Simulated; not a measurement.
A plane-wave DFT run (scalar-relativistic PAW potentials unless the input names others): input and command.

```yaml
crystal:
  lattice:
    - [-1.9608841349, 1.9608841349, 4.2768031125]
    - [1.9608841349, -1.9608841349, 4.2768031125]
    - [1.9608841349, 1.9608841349, -4.2768031125]
  atoms:
    - { symbol: Sc, position: [0.0, 0.0, 0.0] }
    - { symbol: Al, position: [0.75, 0.25, 0.5] }
    - { symbol: Al, position: [0.25, 0.75, 0.5] }
    - { symbol: Al, position: [0.5, 0.5, 0.0] }
basis:
  ecutwfc: 420
kpoints:
  mp_grid: { grid: [16, 16, 16] }
hamiltonian:
  xc: pbe
  hubbard: { sites: [{ species: Sc, l: d, u_eff: 40.0 }] }
scf:
  occupations: { method: fermi_dirac, width: 0.15 }
  max_iter: 50
output:
  forces: true
  eigenvalues: true
  stress: true
```

```bash
dft run input.yaml --threads 1 --pin off --max-ram 3072MiB --backend cpu --events-out ev --progress --plain --runs-dir out
```

Abridged log:
```
Sc: projections on atomic orbitals take those of the free atom [Ne] 3s2 3p6 3d1 4s2, of charge +0.00 (hamiltonian.pseudopotentials.projection_atoms); the dataset's partial waves leave at most 3.7e-7 of an orbital's norm unspanned inside its sphere
Al: projections on atomic orbitals take those of the free atom [Ne] 3s2 3p1, of charge +0.00 (hamiltonian.pseudopotentials.projection_atoms); the dataset's partial waves leave at most 3.3e-8 of an orbital's norm unspanned inside its sphere
band count auto-derived: 15 (N_el = 20.0; filled up to band 10; 14 by the electrons, moments and atoms)
Pseudopotentials: kind: paw
Pseudopotential: Sc, paw, valence charge 11, recommended cutoff 420 eV (normal)
Pseudopotential: Al, paw, valence charge 3, recommended cutoff 420 eV (normal)
Functional definition: PBE
Crystal: 4 atoms, lattice volume = 65.778 Å³
Basis set: ecut = 420 eV, 1323 PW (Γ), exchange–correlation on 72×72×72 points (8 copies of the dense FFT grid, shifted against one another)
Bands: 15, of which v1, the nominal top of the filled ones, is band 10 counted from 1 (9 counted from 0)
Symmetry: 16 space group operations
Space group: I4/mmm (ITA 139), of the structure as read, at distance tolerance 4.0e-5 Å
k-points: 349 of 4096
Initial density: superposition of atomic densities (chi_scale 0.1, normalization cell, long waves kept (reshape's long-wave potential 0.00 eV rms))
Initial wavefunctions: pseudopotential atomic-orbital guess
Functional: x = pbe(κ = 0.804, μ = 0.21951497), c = pbe(β = 0.06672455)
SCF iter   1: F=—  HF=-3736.893923 eV  |F-HF|=—  |Δ(HF+E_count)|=         —  Δρ=5.78e-2  dr2=5.14e0  ethr=3.10e-3  ⟨swp⟩=8.7  Hψ=41908  notcnv=0
SCF iter   2: F=—  HF=-3736.539901 eV  |F-HF|=—  |Δ(HF+E_count)|=   3.54e-1  Δρ=3.77e-2  dr2=2.30e0  ethr=3.10e-3  ⟨swp⟩=3.3  Hψ=16577  notcnv=0
SCF iter   3: F=—  HF=-3735.881923 eV  |F-HF|=—  |Δ(HF+E_count)|=   6.58e-1  Δρ=8.53e-3  dr2=7.23e-2  ethr=3.10e-3  ⟨swp⟩=3.2  Hψ=14447  notcnv=0
SCF iter   4: F=—  HF=-3735.857386 eV  |F-HF|=—  |Δ(HF+E_count)|=   2.45e-2  Δρ=1.41e-3  dr2=1.34e-3  ethr=3.61e-4  ⟨swp⟩=3.3  Hψ=12735  notcnv=0
SCF iter   5: F=—  HF=-3735.857001 eV  |F-HF|=—  |Δ(HF+E_count)|=   3.85e-4  Δρ=2.15e-4  dr2=2.39e-5  ethr=6.68e-6  ⟨swp⟩=3.3  Hψ=10681  notcnv=0
SCF iter   6: F=—  HF=-3735.857002 eV  |F-HF|=—  |Δ(HF+E_count)|=   1.01e-6  Δρ=3.31e-5  dr2=6.48e-7  ethr=1.19e-7  ⟨swp⟩=3.6  Hψ=10928  notcnv=0
SCF iter   7: F=-3735.857002 eV  HF=-3735.857002 eV  |F-HF|=4.28e-9  |Δ(HF+E_count)|=   4.78e-9  Δρ=6.51e-6  dr2=2.42e-8  ethr=5.00e-10  ⟨swp⟩=10.6  Hψ=38832  notcnv=0
SCF 1 converged in 7 iterations: F = -3735.857002 eV  dr2 = 2.42e-8
SCF converged after 7 iterations
Free energy (F): -3735.857002 eV
Harris-Foulkes:  -3735.857002 eV  (|F-HF|=4.28e-9)
Internal energy: -3735.736382 eV  (E = F + TS)
E sigma→0 (E₀):  -3735.796692 eV
Entropy (-TS):   -0.120620 eV (-30.155 meV/atom)
Fermi energy:    11.761010 eV
--- Forces (eV/Å), atoms counted from 1 ---
  atom   1  Sc     0.00000000     0.00000000     0.00000000
  atom   2  Al     0.00000000     0.00000000     0.00000000
  atom   3  Al     0.00000000     0.00000000     0.00000000
  atom   4  Al     0.00000000     0.00000000     0.00000000
--- Stress (GPa, compression-positive) ---
       53.509295       0.000000       0.000000
        0.000000      53.509295       0.000000
        0.000000       0.000000      44.346748
  P = ⅓ Tr σ = 50.4551 GPa (504.551 kbar)
Occupation matrices written to <dir>
```

Task: What is wrong with this input?

Result: The fault is an enormous or negative U (hamiltonian.hubbard: not typed → {"sites": [{"species": "Sc", "l": "d", "u_eff": 40.0}]}, the first being the value of the sound run). Setting it back cures it. The run converged all the same, with an energy at zero smearing 3.5 eV/atom above the reference's (the Hamiltonian itself differs), pressure 50.46 GPa, largest force 0.000 eV/Å, no gap on the mesh, so convergence alone doesn't show that an input is right. A reference run on usual settings, whose relaxation ended at this geometry, converged, and the end of its own relaxation has pressure 8.00 GPa, largest force 0.000 eV/Å, no gap on the mesh (its cell was held, or driven to that pressure on purpose).

Time: 44 s on 1 thread of Intel(R) Xeon(R) Platinum 8259CL CPU @ 2.50GHz (Skylake/Cascade Lake) (shared host), peak memory 0.94 GiB.